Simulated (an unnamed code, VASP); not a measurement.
## One calculation of AlAu, two programs

The input INCAR:

```
  ALGO = Normal
  EDIFF = 1E-6
  ENCUT = 520
  GGA = PS
  ISIF = 2
  ISMEAR = -1
  LASPH = True
  LCHARG = True
  LELF = True
  LREAL = False
  LVHAR = True
  LWAVE = False
  NBANDS = 14
  NELM = 100
  PREC = Accurate
  SIGMA = 0.05
```

Contents of KPOINTS:

```
k-points
0
Gamma
  8 8 8
```

The input POSCAR:

```
AlAu
1.0
    3.2452932315      0.0000000000      0.0000000000
    0.0000000000      3.2452932315      0.0000000000
    0.0000000000      0.0000000000      3.2452932315
Au Al
1 1
Direct
    0.5000000000      0.5000000000      0.5000000000
    0.0000000000      0.0000000000      0.0000000000
```

The input input.yaml:

```yaml
crystal:
  lattice:
    - [3.2452932315, 0.0, 0.0]
    - [0.0, 3.2452932315, 0.0]
    - [0.0, 0.0, 3.2452932315]
  atoms:
    - { symbol: Au, position: [0.5, 0.5, 0.5] }
    - { symbol: Al, position: [0.0, 0.0, 0.0] }
kpoints:
  mp_grid: { grid: [8, 8, 8] }
scf:
  occupations: { method: fermi_dirac, width: 0.05 }
hamiltonian:
  xc: pbesol
  pseudopotentials: { kind: all_electron, lapw: { basis_error: 0.0005 } }
output:
  forces: true
  stress: true
  eigenvalues: true
```

Change from the starting cell: volume scaled by 1.02.

Alike in both runs: task single point; functional PBEsol; k mesh 8 × 8 × 8; occupations fermi-dirac, width 0.05 eV; no spin polarisation.

|  | VASP | unnamed code |
| --- | --- | --- |
| version | VASP 6.6.1 | unnamed code |
| potentials or method | VASP PAW PBE potentials, release 64 (Au, Al) | all-electron LAPW, scalar-relativistic |
| plane-wave cutoff (eV) | 520 | see its input |

|  | VASP | unnamed code | unnamed code less VASP |
| --- | --- | --- | --- |
| gap on the k mesh at the Fermi level (eV) | none | none | - |
| pressure (GPa) | -7.1 | -7.0 | +0.16 |

A gap of «none» marks a metal or a gap that the smearing closes. The unnamed code ran all-electron here, so the differences hold the error of VASP's frozen core and of both bases.

Caveats: the PAW data sets were made with another functional, which shifts forces and pressure a little (VASP). Spin-orbit coupling is left out, which matters for the levels of Au.

Cost of the runs:

- unnamed code: 11 s of wall time on 1 thread of an Arm Neoverse V1, started by `dft run input.yaml --threads 1 --pin off --max-ram 3072MiB --backend cpu --events-out ev --progress --plain --runs-dir out`.

Each time is that of a single run on a shared host, so it is rough. A run may also have computed things that aren't shown. The unnamed code was a development build. These times show the scale of the cost.
